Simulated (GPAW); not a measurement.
Wanted: an ASE script for a GPAW 26.7.0 run.

```
Task                : equation of state
Functional          : r2SCAN
Potentials or basis : GPAW PAW data sets (gpaw-data 1.2.1)
Cutoff              : 600 eV
Basis               : pw
k mesh              : 9 × 9 × 9
Occupations         : fermi-dirac, width 0.05 eV
Spin                : no spin polarisation
Maxiter             : 150
Eos scales          : [0.94, 0.96, 0.98, 1.0, 1.02, 1.04, 1.06]
```

The structure of Pb lies in Pb.cif:

```cif
data_Pb
_cell_length_a 4.95004000
_cell_length_b 4.95004000
_cell_length_c 4.95004000
_cell_angle_alpha 90.00000000
_cell_angle_beta 90.00000000
_cell_angle_gamma 90.00000000
_space_group_name_H-M_alt 'Fm-3m'
_space_group_name_Hall '-F 4 2 3'
_space_group_IT_number 225
loop_
_space_group_symop_operation_xyz
'x,y,z'
'-x,-y,-z'
'-y,x,z'
'y,-x,-z'
'-x,-y,z'
'x,y,-z'
'y,-x,z'
'-y,x,-z'
'x,-y,-z'
'-x,y,z'
'-y,-x,-z'
'y,x,z'
'-x,y,-z'
'x,-y,z'
'y,x,-z'
'-y,-x,z'
'z,x,y'
'-z,-x,-y'
'z,-y,x'
'-z,y,-x'
'z,-x,-y'
'-z,x,y'
'z,y,-x'
'-z,-y,x'
'-z,x,-y'
'z,-x,y'
'-z,-y,-x'
'z,y,x'
'-z,-x,y'
'z,x,-y'
'-z,y,x'
'z,-y,-x'
'y,z,x'
'-y,-z,-x'
'x,z,-y'
'-x,-z,y'
'-y,z,-x'
'y,-z,x'
'-x,z,y'
'x,-z,-y'
'-y,-z,x'
'y,z,-x'
'-x,-z,-y'
'x,z,y'
'y,-z,-x'
'-y,z,x'
'x,-z,y'
'-x,z,-y'
'x,y+1/2,z+1/2'
'-x,-y+1/2,-z+1/2'
'-y,x+1/2,z+1/2'
'y,-x+1/2,-z+1/2'
'-x,-y+1/2,z+1/2'
'x,y+1/2,-z+1/2'
'y,-x+1/2,z+1/2'
'-y,x+1/2,-z+1/2'
'x,-y+1/2,-z+1/2'
'-x,y+1/2,z+1/2'
'-y,-x+1/2,-z+1/2'
'y,x+1/2,z+1/2'
'-x,y+1/2,-z+1/2'
'x,-y+1/2,z+1/2'
'y,x+1/2,-z+1/2'
'-y,-x+1/2,z+1/2'
'z,x+1/2,y+1/2'
'-z,-x+1/2,-y+1/2'
'z,-y+1/2,x+1/2'
'-z,y+1/2,-x+1/2'
'z,-x+1/2,-y+1/2'
'-z,x+1/2,y+1/2'
'z,y+1/2,-x+1/2'
'-z,-y+1/2,x+1/2'
'-z,x+1/2,-y+1/2'
'z,-x+1/2,y+1/2'
'-z,-y+1/2,-x+1/2'
'z,y+1/2,x+1/2'
'-z,-x+1/2,y+1/2'
'z,x+1/2,-y+1/2'
'-z,y+1/2,x+1/2'
'z,-y+1/2,-x+1/2'
'y,z+1/2,x+1/2'
'-y,-z+1/2,-x+1/2'
'x,z+1/2,-y+1/2'
'-x,-z+1/2,y+1/2'
'-y,z+1/2,-x+1/2'
'y,-z+1/2,x+1/2'
'-x,z+1/2,y+1/2'
'x,-z+1/2,-y+1/2'
'-y,-z+1/2,x+1/2'
'y,z+1/2,-x+1/2'
'-x,-z+1/2,-y+1/2'
'x,z+1/2,y+1/2'
'y,-z+1/2,-x+1/2'
'-y,z+1/2,x+1/2'
'x,-z+1/2,y+1/2'
'-x,z+1/2,-y+1/2'
'x+1/2,y,z+1/2'
'-x+1/2,-y,-z+1/2'
'-y+1/2,x,z+1/2'
'y+1/2,-x,-z+1/2'
'-x+1/2,-y,z+1/2'
'x+1/2,y,-z+1/2'
'y+1/2,-x,z+1/2'
'-y+1/2,x,-z+1/2'
'x+1/2,-y,-z+1/2'
'-x+1/2,y,z+1/2'
'-y+1/2,-x,-z+1/2'
'y+1/2,x,z+1/2'
'-x+1/2,y,-z+1/2'
'x+1/2,-y,z+1/2'
'y+1/2,x,-z+1/2'
'-y+1/2,-x,z+1/2'
'z+1/2,x,y+1/2'
'-z+1/2,-x,-y+1/2'
'z+1/2,-y,x+1/2'
'-z+1/2,y,-x+1/2'
'z+1/2,-x,-y+1/2'
'-z+1/2,x,y+1/2'
'z+1/2,y,-x+1/2'
'-z+1/2,-y,x+1/2'
'-z+1/2,x,-y+1/2'
'z+1/2,-x,y+1/2'
'-z+1/2,-y,-x+1/2'
'z+1/2,y,x+1/2'
'-z+1/2,-x,y+1/2'
'z+1/2,x,-y+1/2'
'-z+1/2,y,x+1/2'
'z+1/2,-y,-x+1/2'
'y+1/2,z,x+1/2'
'-y+1/2,-z,-x+1/2'
'x+1/2,z,-y+1/2'
'-x+1/2,-z,y+1/2'
'-y+1/2,z,-x+1/2'
'y+1/2,-z,x+1/2'
'-x+1/2,z,y+1/2'
'x+1/2,-z,-y+1/2'
'-y+1/2,-z,x+1/2'
'y+1/2,z,-x+1/2'
'-x+1/2,-z,-y+1/2'
'x+1/2,z,y+1/2'
'y+1/2,-z,-x+1/2'
'-y+1/2,z,x+1/2'
'x+1/2,-z,y+1/2'
'-x+1/2,z,-y+1/2'
'x+1/2,y+1/2,z'
'-x+1/2,-y+1/2,-z'
'-y+1/2,x+1/2,z'
'y+1/2,-x+1/2,-z'
'-x+1/2,-y+1/2,z'
'x+1/2,y+1/2,-z'
'y+1/2,-x+1/2,z'
'-y+1/2,x+1/2,-z'
'x+1/2,-y+1/2,-z'
'-x+1/2,y+1/2,z'
'-y+1/2,-x+1/2,-z'
'y+1/2,x+1/2,z'
'-x+1/2,y+1/2,-z'
'x+1/2,-y+1/2,z'
'y+1/2,x+1/2,-z'
'-y+1/2,-x+1/2,z'
'z+1/2,x+1/2,y'
'-z+1/2,-x+1/2,-y'
'z+1/2,-y+1/2,x'
'-z+1/2,y+1/2,-x'
'z+1/2,-x+1/2,-y'
'-z+1/2,x+1/2,y'
'z+1/2,y+1/2,-x'
'-z+1/2,-y+1/2,x'
'-z+1/2,x+1/2,-y'
'z+1/2,-x+1/2,y'
'-z+1/2,-y+1/2,-x'
'z+1/2,y+1/2,x'
'-z+1/2,-x+1/2,y'
'z+1/2,x+1/2,-y'
'-z+1/2,y+1/2,x'
'z+1/2,-y+1/2,-x'
'y+1/2,z+1/2,x'
'-y+1/2,-z+1/2,-x'
'x+1/2,z+1/2,-y'
'-x+1/2,-z+1/2,y'
'-y+1/2,z+1/2,-x'
'y+1/2,-z+1/2,x'
'-x+1/2,z+1/2,y'
'x+1/2,-z+1/2,-y'
'-y+1/2,-z+1/2,x'
'y+1/2,z+1/2,-x'
'-x+1/2,-z+1/2,-y'
'x+1/2,z+1/2,y'
'y+1/2,-z+1/2,-x'
'-y+1/2,z+1/2,x'
'x+1/2,-z+1/2,y'
'-x+1/2,z+1/2,-y'
loop_
_atom_site_label
_atom_site_type_symbol
_atom_site_symmetry_multiplicity
_atom_site_Wyckoff_symbol
_atom_site_fract_x
_atom_site_fract_y
_atom_site_fract_z
_atom_site_occupancy
Pb1 Pb 4 a 0.0000000000 0.0000000000 0.0000000000 1
```

These files were run (other wordings do the same):

run.py

```python
import spglib
from ase import Atoms
from ase.eos import EquationOfState
from ase.io import Trajectory, read
from ase.units import GPa
from gpaw import GPAW, PW

atoms = read('Pb.cif')
cell, positions, numbers = spglib.find_primitive(
    (atoms.cell[:], atoms.get_scaled_positions(), atoms.numbers), symprec=1e-4)
atoms = Atoms(numbers, cell=cell, scaled_positions=positions, pbc=True)

traj = Trajectory('eos.traj', 'w')
volumes, energies = [], []
for x in [0.94, 0.96, 0.98, 1.0, 1.02, 1.04, 1.06]:
    a = atoms.copy()
    a.set_cell(atoms.cell * x**(1 / 3), scale_atoms=True)
    calc = GPAW(mode=PW(600),
                xc='MGGA_X_R2SCAN+MGGA_C_R2SCAN',
                kpts={'size': (9, 9, 9), 'gamma': True},
                occupations={'name': 'fermi-dirac', 'width': 0.05},
                nbands=14,
                convergence={'density': 1e-05, 'energy': 1e-05},
                maxiter=150,
                txt=f'eos-{x:.2f}.txt')
    a.calc = calc
    energies.append(a.get_potential_energy(force_consistent=True))
    volumes.append(a.get_volume())
    p = -a.get_stress()[:3].mean() / GPa
    calc.write(f'eos-{x:.2f}.gpw')
    traj.write(a)
    print(f'{x:.2f} {volumes[-1]:10.4f} A^3 {energies[-1]:14.6f} eV {p:9.3f} GPa', flush=True)

v0, e0, B = EquationOfState(volumes, energies, eos='birchmurnaghan').fit()
print(f'V0 = {v0:.4f} A^3, E0 = {e0:.6f} eV, B0 = {B / GPa:.2f} GPa')
```

Potentials or basis: GPAW PAW data sets (gpaw-data 1.2.1), pw.

The run is started by

```bash
$ OMP_NUM_THREADS=1 python run.py
```

Results of the run:

The equilibrium volume is 30.93 Å³/atom (rough: see the caveat) and the bulk modulus is 46 GPa (rough).

Caveat: the PAW data sets were made with another functional, which shifts forces and pressure a little.

It took 5.6 min on 1 thread of Intel(R) Xeon(R) Platinum 8259CL CPU @ 2.50GHz (Skylake/Cascade Lake), with other jobs on the host, peak memory 0.75 GiB.
